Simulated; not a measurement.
LaB2C2

**The experiment.** The Crystallography Open Database holds a cell as deposited of tetragonal LaB2C2 (space group P4/mbm), temperature not stated (2001): a, c = 5.402, 3.959 Å, 11.55 Å³/atom.

Level of theory: DFT, PBE, scalar-relativistic, no spin polarisation; plane waves to 420 eV with PAW datasets, Γ-centred 6×6×6 mesh, 0.05 eV Gaussian smearing; PAW files: the program's generated set soft_2.

```
La B C
1.0
     5.39885    0.00000    0.00000
     0.00000    5.39885    0.00000
     0.00000    0.00000    3.99197
La B C
2 4 4
Direct
  0.00000 0.00000 0.00000
  0.50000 0.50000 0.00000
  0.36204 0.86204 0.50000
  0.13796 0.36204 0.50000
  0.63796 0.13796 0.50000
  0.86204 0.63796 0.50000
  0.16091 0.66091 0.50000
  0.33909 0.16091 0.50000
  0.83909 0.33909 0.50000
  0.66091 0.83909 0.50000
```

The chain of runs began from a cell as deposited in COD, expanded in volume.

The cell above was scaled in volume, and shape and atoms were relaxed at each volume within its symmetry. Energies are counted from the cell above.

The cell is relaxed to zero pressure at this level.

| V (Å³/atom) | ΔE (meV/atom) | P from the stress (GPa) |
| --- | --- | --- |
| 10.996 | 17.87 | 9.37 |
| 11.170 | 9.23 | 6.56 |
| 11.403 | 2.24 | 3.12 |
| 11.636 | 0.00 | 0.00 |
| 11.868 | 2.06 | -2.86 |
| 12.101 | 8.01 | -5.39 |
| 12.450 | 23.42 | -8.75 |
| 12.799 | 45.59 | -11.61 |

Question: Do the energies and the pressures agree? Compare −ΔE/ΔV between neighbouring points (1 meV/Å³ = 0.1602 GPa) with the mean of their pressures.

Answer: 
```tsv
interval (Å³/atom)	−ΔE/ΔV (GPa)	mean P (GPa)
11.00 to 11.17	7.9	8.0
11.17 to 11.40	4.8	4.8
11.40 to 11.64	1.5	1.6
11.64 to 11.87	-1.4	-1.4
11.87 to 12.10	-4.1	-4.1
12.10 to 12.45	-7.1	-7.1
12.45 to 12.80	-10.2	-10.2
```
They differ by 0.03 GPa at most.

Question: What do the two routes give for V0, B0 and B0′?

Answer: A third-order Birch–Murnaghan fit of the energies: V0 = 11.64 Å³/atom, B0 = 148 GPa, B0′ = 4.1. A polynomial of P in ln V, with B = −dP/d ln V at P = 0: V0 = 11.63 Å³/atom, B0 = 149 GPa, B0′ = 4.0.

B0·V0 = 147.7 GPa × 11.64 Å³ = 10.72 eV/atom sets the scale: near the minimum ΔE ≈ ½ B0 V0 x², with x = V/V0 − 1, and a pressure of 1.5 GPa squeezes the volume by about 1 %. At the ends of the curve: x = −5.5 % predicts 16.2 meV/atom and the run gives 17.9; x = +10.0 % predicts 53.6 meV/atom and the run gives 45.6. The lopsidedness is anharmonic: atoms resist being pushed together more than being pulled apart.

**Against experiment.** PBE gives 5.399, 3.992 Å and 11.64 Å³/atom, +0.7 % in volume (+0.2 % in length) from the database's cell. The axes miss by −0.1 %, +0.8 %, so errors cancel in the volume. PBE usually overestimates volumes by a few per cent.

For elements this heavy, spin–orbit coupling would shift levels and gaps; it isn't included here. The run is a metal.

Wall-clock times with 10 atoms in the input, where recorded: PBE fixed-volume relaxation (7 runs), 18 to 24 s each; PBE single point, 25 s. They ran on 4 threads of Arm Neoverse N1. Launch command: `dft run input.yaml --threads 4 --pin off --max-ram 8192MiB --backend cpu --events-out ev --progress --plain --runs-dir out`. The times give a sense of scale, and aren't a controlled comparison. The hosts were shared, and the program was a development build.
